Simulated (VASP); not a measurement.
A run of VASP 6.6.1 is set up as follows.

INCAR

```
SYSTEM = NbH2
PREC = Accurate
ENCUT = 520
EDIFF = 1E-6
ISMEAR = 0
SIGMA = 0.1
LREAL = .False.
LASPH = .True.
NELM = 80
ALGO = Fast
ISIF = 2
LWAVE = .False.
LCHARG = .True.
GGA = PE
LELF = .True.
LVHAR = .True.
NBANDS = 14
```

File KPOINTS:

```
Automatic mesh
0
Gamma
  18 18 18
  0 0 0
```

File POSCAR:

```
NbH2
1.0
    0.0000000000      2.2800525258      2.2800525258
    2.2800525258      0.0000000000      2.2800525258
    2.2800525258      2.2800525258      0.0000000000
Nb H
1 2
Direct
    0.0000000000      0.0000000000      0.0000000000
    0.2500000000      0.2500000000      0.2500000000
    0.7500000000      0.7500000000      0.7500000000
```

Potentials or basis: VASP PAW PBE potentials, release 64 (Nb_sv, H).

Command:

```console
$ cat potpaw_PBE.64/Nb_sv/POTCAR potpaw_PBE.64/H/POTCAR > POTCAR
$ mpirun -np 1 vasp_std > vasp.out
```

What does it give for the pressure?

-0.5 GPa.

Estimate the band gap on the k mesh.

none (metal or under the smearing width).

Cost: the PBE single point behind this (3 atoms in its input) took 2.8 min on one MPI rank of AMD EPYC 7571. The host was shared, so the time is rough.
